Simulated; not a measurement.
YN: pressure and energy above lowest point against volume scale

All results are calculated. Free energy against uniform scaling of the volume at fixed shape and fractions; periodic cell, basis, potentials, k mesh and filling as listed.

The cell before it is scaled or strained (space group F-43m, No. 216):
```
CELL_PARAMETERS angstrom
0.00000 2.64800 2.64800
2.64800 0.00000 2.64800
2.64800 2.64800 0.00000
ATOMIC_POSITIONS crystal
Y 0.00000 0.00000 0.00000
N 0.75000 0.75000 0.75000
```

Settings of every row: functional PBE; dispersion none; potentials PAW; wave cutoff 500 eV; density cutoff 2000 eV; k mesh 6x6x6; k shift 0x0x0; occupations fixed; smearing width 0 eV; spin none; SCF threshold exponent -7.

Limits: stress loosely converged; the cell comes from a prototype or a list of computed structures and needn't be the stable phase.

| row | volume scale | V (Å³/atom) | pressure (GPa) | energy above lowest point (meV/atom) |
| --- | --- | --- | --- | --- |
| 1 | 0.9 | 16.711 | 12.86 | 61.6 |
| 2 | 0.925 | 17.175 | 8.71 | 30.5 |
| 3 | 0.95 | 17.639 | 5.03 | 10.7 |
| 4 | 0.975 | 18.103 | 1.79 | 0.9 |
| 5 | 1 | 18.568 | -1.09 | 0 |
| 6 | 1.025 | 19.032 | -3.63 | 6.9 |
| 7 | 1.05 | 19.496 | -5.88 | 20.7 |
| 8 | 1.075 | 19.96 | -7.87 | 40.7 |
| 9 | 1.1 | 20.424 | ? | ? |

Question: what pressure and energy above lowest point should row 9 give?

Worked fit of pressure. Take u = (V_r/V)^(2/3) − 1 with V_r = 18.336 Å³ an atom, which is twice the finite (Eulerian) strain; such expansions in the strain, on which the Birch-Murnaghan equation of state is built, carry the rest volume and the bulk modulus. The shown rows have u = 0.06382, 0.04457, 0.02617, 0.00856, -0.00835, -0.02453, -0.04007, -0.05501. Least squares give pressure = 0.302 + 170.11 × u + 403.8 × u² + 221 × u³ GPa; a parabola predicts inner rows, each left out in turn, worse (root mean square 0.012 against 0.0045 GPa). All shown rows lie on it to the printed digit. The pressure vanishes at u = -0.0018, or V = 18.39 Å³ an atom, and there the bulk modulus at fixed shape and fractions is B = −V dP/dV = (2/3)(1 + u) dP/du = 112 GPa. The withheld row has u = -0.06937, so the fit gives 0.302 + 170.11 × (-0.06937) + 403.8 × (-0.06937)² + 221 × (-0.06937)³ = -9.63 GPa.

The calculation gave -9.62 GPa. The fit lies 0.01 GPa (0.044 % of the column's range) below it, one unit of the last digit. This row lies beyond the range of the fit.

Worked fit of energy above lowest point. Take u = (V_r/V)^(2/3) − 1 with V_r = 18.336 Å³ an atom, which is twice the finite (Eulerian) strain; such expansions in the strain, on which the Birch-Murnaghan equation of state is built, carry the rest volume and the bulk modulus. The shown rows have u = 0.06382, 0.04457, 0.02617, 0.00856, -0.00835, -0.02453, -0.04007, -0.05501. Least squares give energy above lowest point = −0.59 + 52.2 × u + 14527 × u² − 1178 × u³ meV/atom; a parabola predicts inner rows, each left out in turn, worse (root mean square 0.062 against 0.021 meV/atom). All shown rows lie on it to the printed digit. Its lowest point lies at u = -0.0018, or V = 18.39 Å³ an atom, and the curvature there gives the bulk modulus at fixed shape and fractions, B = (4/9)(1 + u)² E″(u)/V = 112 GPa. The withheld row has u = -0.06937, so the fit gives −0.59 + 52.2 × (-0.06937) + 14527 × (-0.06937)² − 1178 × (-0.06937)³ = 66.1 meV/atom.

The calculation gave 66.1 meV/atom. The fit meets it to the printed digit. This row lies beyond the range of the fit.

Time and hardware: 9 timed runs behind this (inputs of 2 atoms) needed 0.34 to 0.4 s of wall time each (median 0.36 s), on one thread (processor not recorded). The program was a development build.
